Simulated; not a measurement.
# CdCu2GeSe4: single point with PBE0

**What was measured.**

“Specific features of band structure and optical anisotropy of Cu2CdGeSe4 quaternary compounds”, 2013, arxiv:1311.6753 reports, for a bulk crystal of CdCu2GeSe4 at 300 K: band gap 1.2 eV (direct).

The system is CdCu2GeSe4.

```
Cd Se Ge Cu
1.0
    -2.87410    2.87410    5.52665
     2.87410   -2.87410    5.52665
     2.87410    2.87410   -5.52665
Cd Se Ge Cu
1 4 1 2
Cartesian
  0.0000 0.0000 0.0000
  1.3192 -1.3192 4.0488
  1.3192 1.3192 7.0045
  -1.3192 1.3192 4.0488
  1.5549 1.5549 1.4778
  0.0000 0.0000 5.5267
  0.0000 2.8741 2.7633
  2.8741 0.0000 2.7633
```

```
Program             : unnamed code
Task                : single point
Functional          : PBE0
Potentials or basis : built-in PAW
Cutoff              : 420 eV (not typed: the program's choice for these potentials)
k mesh              : 4 × 4 × 4
Occupations         : fermi-dirac, width 0.05 eV
Spin                : no spin polarisation
```

| Property | Result |
| --- | --- |
| Pressure | 1.3 GPa |
| Largest force | 0.105 eV/Å |
| Band gap on the k mesh | 1.57 eV, direct |

Forces on the atoms (eV/Å):
```
Cd   0.000  0.000  0.000
Se  -0.020  0.020  0.101
Se  -0.020 -0.020 -0.101
Se   0.020 -0.020  0.101
Se   0.020  0.020 -0.101
Ge   0.000  0.000  0.000
Cu   0.000  0.000  0.000
Cu   0.000  0.000  0.000
```

Stress tensor (GPa, compression positive):
```
1.38 0.00 0.00
0.00 1.38 0.00
0.00 0.00 1.21
```

Levels at points of the mesh, in eV from the valence-band top:
| k point | band 64 | band 65 | band 66 | band 67 | band 68 | band 69 | band 70 | band 71 | band 72 | band 73 |
| --- | --- | --- | --- | --- | --- | --- | --- | --- | --- | --- |
| (0.00, 0.00, 0.00) | -2.24 | -2.14 | -0.03 | -0.03 | 0.00 | 1.57 | 3.38 | 4.77 | 4.87 | 5.35 |
| (0.00, 0.00, -0.50) | -1.66 | -1.42 | -0.76 | -0.51 | -0.42 | 2.11 | 3.76 | 4.21 | 5.72 | 6.16 |
| (0.00, -0.50, 0.00) | -1.78 | -1.66 | -1.32 | -0.97 | -0.91 | 3.31 | 4.69 | 4.86 | 5.35 | 5.86 |
| (-0.50, -0.50, -0.50) | -2.12 | -1.88 | -1.58 | -0.96 | -0.96 | 3.06 | 3.69 | 3.69 | 3.98 | 4.20 |

It took 73 s on 1 × NVIDIA H100 80GB HBM3 with 2 threads of AMD EPYC 7R13 Processor (Zen 3), with other jobs on the host, peak memory 4.6 GiB.

Against the measured gap of CdCu2GeSe4, 1.2 eV (direct; 300 K; “Specific features of band structure and optical anisotropy of Cu2CdGeSe4 quaternary compounds”, 2013, arxiv:1311.6753), the calculated 1.57 eV is off by +0.37 eV. Spin-orbit coupling on Cd, Ge, Se is left out. The value is that of PBE0, without temperature or zero-point motion.

Caveat: the PAW data sets come from PBE, with cores solved anew for the run's functional, which leaves a small shift of forces and pressure; the thresholds are loose for stress.
